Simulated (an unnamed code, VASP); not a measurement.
## H4CN2O: VASP beside the unnamed code

```xyz
16
Lattice="5.5780 0.0000 0.0000 0.0000 5.5780 0.0000 0.0000 0.0000 4.6860" Properties=species:S:1:pos:R:3 pbc="T T T"
H     1.4269    4.2159    1.3411
H     4.2159    4.1511    3.3449
H     4.1511    1.3621    1.3411
H     1.3621    1.4269    3.3449
H     0.7960    3.5850    4.5178
H     3.5850    4.7820    0.1682
H     4.7820    1.9930    4.5178
H     1.9930    0.7960    0.1682
C     0.0000    2.7890    1.5382
C     2.7890    0.0000    3.1478
N     0.8077    3.5967    0.8365
N     3.5967    4.7703    3.8495
N     4.7703    1.9813    0.8365
N     1.9813    0.8077    3.8495
O     0.0000    2.7890    2.7940
O     2.7890    0.0000    1.8920
```

Alike in both runs: task electric field gradients; functional PBE; k mesh 5 × 5 × 5; occupations fermi-dirac, width 0.02 eV; no spin polarisation.

|  | VASP | unnamed code |
| --- | --- | --- |
| version | VASP 6.6.1 | unnamed code |
| potentials or method | VASP PAW PBE potentials, release 64 (H, C, N, O) | plane-wave PAW, scalar-relativistic |
| plane-wave cutoff (eV) | 520 | 420 |
| valence electrons in the cell | 48 | 48 |

|  | VASP | unnamed code | unnamed code less VASP |
| --- | --- | --- | --- |
| gap on the k mesh at the Fermi level (eV) | 5.16 | 5.15 | -0.008 |
| pressure (GPa) | 4.6 | 4.5 | -0.08 |
| largest component of the traceless stress (GPa) | 3.02 | 2.43 | -0.582 |
| rms of the force components (eV/Å) | 0.382 | 0.317 | -0.0655 |
| Vzz of the field gradient on the site that differs most (V/Å²) | 34.8 | 24.8 | -10.03 |

Atom by atom the forces differ by 0.097 eV/Å (rms over components).

Caveats: the standard files for N, O and F lose accuracy on very short bonds; an odd mesh through Γ misses points on the zone boundary, where band edges often lie; forces of over 1 eV/Å show positions far from the minimum, so gaps and moduli don't describe the material at rest.

Time and hardware:

|  | VASP | unnamed code |
| --- | --- | --- |
| wall time | not given | 6.5 s |
| run on | 1 core | 1 thread |
| processor | AMD EPYC 7R43 (Zen 3) | not recorded |
| launch command | `mpirun -np 1 vasp_std > vasp.out` | `dft run input.yaml --threads 1 --pin off --max-ram 2560MiB --backend cpu --events-out ev --progress --plain --runs-dir out` |

Each run was timed once on a shared host, so it is rough. A run may also have computed things that aren't shown. The unnamed code was a development build.
